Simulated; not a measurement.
Debugging a phonon calculation by linear response of CdO, space group Fm-3m (unnamed code through its Python package).

Notebook, run cell by cell (the value of a cell's last expression is shown):

**Cell 1**
```python
from pathlib import Path

import dft as az
from ase import Atoms
import numpy as np
```

**Cell 2**
```python
atoms = Atoms(
    ["Cd", "O"],
    scaled_positions=[
        (0.0, 0.0, 0.0),
        (0.5, 0.5, 0.5),
    ],
    cell=[
        (0.0, 2.3495, 2.3495),
        (2.3495, 0.0, 2.3495),
        (2.3495, 2.3495, 0.0),
    ],
    pbc=True,
)
crystal = az.Crystal.from_ase(atoms)
```

**Cell 3**
```python
crystal.resolved().tree()["lattice"]
```
Output:
```text
((0.0, 2.3495, 2.3495), (2.3495, 0.0, 2.3495), (2.3495, 2.3495, 0.0))
```

**Cell 4**
```python
model = crystal.calculation()
model = model.occupations(az.OccupationsMethod.FIXED)
model = model.functional("pbe")
model = model.mixing("msr1", preconditioner="local_kerker")
model = model.pseudopotentials("paw")
model = model.basis(47 * az.Ry).kpoints(6, 6, 6)
model = model.phonons("dfpt", points=[(0, 0, 0), (0.5, 0, 0.5), (0, 0, 0.5)])
result = model.run(runs_dir="runs")
ph = result.phonons
```
Output:
```text
RunWarning: iter 1: σ=0 fill of 13 bands saw a band overlap (occupied 12.6862 eV > unoccupied 12.2846 eV) — on an unconverged iterate often a transient of an unconverged empty band; one that stands at the close is told there (band_overlap_at_count); if the run fails to converge, the spectrum is likely genuinely metallic at σ=0 — use a smearing of finite width or the tetrahedron method (which not every kind of run takes: see the entry of scf.occupations.method in the input reference), with at least one empty band (raise scf.n_extra_bands, or leave it out; where the count is already the smallest k-point's plane-wave count, raise basis.ecutwfc first)
RunWarning: the bands overlap at the fill by count (13 filled at each k-point of a channel): the highest filled level, 12.702251 eV at k-index 3, stands 0.4109 eV over the lowest empty one, 12.291314 eV at k-index 0, so that a fill of the lowest levels lies lower and no gap is reported. A metal, or a carrier in a host's bands, wants a smearing of finite width or the tetrahedron method (`scf.occupations.method`). A defect's level that its images broaden is meant whole, and this fill is then the right one; a shifted mesh or single k-points narrow the overlap
RunWarning: the bands of the NSCF response pass on 30 k-points overlap at the fill by count (13 filled at each k-point of a channel): the highest filled level, 12.702251 eV at k-index 3, stands 0.4109 eV over the lowest empty one, 12.291314 eV at k-index 0, so that a fill of the lowest levels lies lower and no gap is reported. A metal, or a carrier in a host's bands, wants a smearing of finite width or the tetrahedron method (`scf.occupations.method`). A defect's level that its images broaden is meant whole, and this fill is then the right one; a shifted mesh or single k-points narrow the overlap
Traceback (most recent call last):
  File "<cell 4>", line 8, in <module>
    result = model.run(runs_dir="runs")
  ...
dft.StepError: the response at this wavevector couples the highest filled band at k = (0, 0, 0) + q (solve channel 0), 12.702251 eV, to an empty band under it a wavevector away, 12.291314 eV, and its solver takes only pairs whose filled levels lie under their empty ones. Fill the bands by a smearing (scf.occupations.method), at a wavevector that carries the k mesh onto itself
The harmonic force constants that this run solved are whole in runs//results/second_order_force_constants.tsv
The last result that the run could keep is in <dir> where next_state_free_energy_ev on a file's second line is a number, the run has left its state, where lower_state_in_no_save there is true it has gone on to a lower one that no save has, where lower_state_not_kept there is true it has shown a lower one that it does not keep, where withdrawn there is true it has taken that telling back, where relaxation_convergence_pending there is true the relaxation had not been seen to end on it, where checkpoint_pending there is true a resume need not go on from it, and where ended_on there is non_converged, with further_exchange_loops ahead (goes_on_to, as later_telling there has it, where it stands), the run gives no result, that one neither; one whose goes_on_to is unconverged_end is of a structure not shown to be relaxed.
```

Why does it end like this?

The fault: fixed occupations, though the bands overlap at this level of theory. Mended:

```diff
--- before
+++ after
@@
 model = crystal.calculation()
-model = model.occupations(az.OccupationsMethod.FIXED)
+model = model.occupations("fermi_dirac", width=0.1)
 model = model.functional("pbe")
@@
 model = model.basis(47 * az.Ry).kpoints(6, 6, 6)
-model = model.phonons("dfpt", points=[(0, 0, 0), (0.5, 0, 0.5), (0, 0, 0.5)])
+model = model.phonons("dfpt")
 result = model.run(runs_dir="runs")
@@
 # %%
-for q in ph.qpoints:
-    print("q =", np.round(q.q_frac, 3), "1/cm:", " ".join(f"{w:.1f}" for w in q.omega_inv_cm))
+print("Gamma modes (1/cm):", " ".join(f"{w:.1f}" for w in ph.gamma_omega_inv_cm))
+print("in meV:", " ".join(f"{w * 0.1239842:.2f}" for w in ph.gamma_omega_inv_cm))
```

The cells in order, each with its output:

(earlier cells as before)

In [4]:
```python
model = crystal.calculation()
model = model.occupations("fermi_dirac", width=0.1)
model = model.functional("pbe")
model = model.mixing("msr1", preconditioner="local_kerker")
model = model.pseudopotentials("paw")
model = model.basis(47 * az.Ry).kpoints(6, 6, 6)
model = model.phonons("dfpt")
result = model.run(runs_dir="runs")
ph = result.phonons
```

In [5]:
```python
print("Gamma modes (1/cm):", " ".join(f"{w:.1f}" for w in ph.gamma_omega_inv_cm))
print("in meV:", " ".join(f"{w * 0.1239842:.2f}" for w in ph.gamma_omega_inv_cm))
```
```text
Gamma modes (1/cm): 0.0 0.0 0.0 264.2 264.2 264.2
in meV: 0.00 0.00 0.00 32.76 32.76 32.76
```

Notes:
- These settings explore the input space; cutoff and mesh may be short of convergence.
- The cell isn't relaxed first, so the values belong to this volume.
- The mesh is modest for a metal, so energies can be off by several to tens of meV an atom and pressures by half a GPa or more; differences at equal mesh fare better.
- No non-analytic term is added, so at the zone centre the longitudinal optical modes of a polar crystal aren't split off.
- The starting cell is as deposited in a crystallographic database; the results hold for this polymorph, which needn't be the stable one.
- The structure is taken as given; imaginary modes can come from an unrelaxed or unstable start.
- Run time: 7.3 s on 1 thread of Arm Neoverse V2, with other jobs on the host, peak memory 0.47 GiB.

(Lines on the test bed's own set-up are left out of the output.)
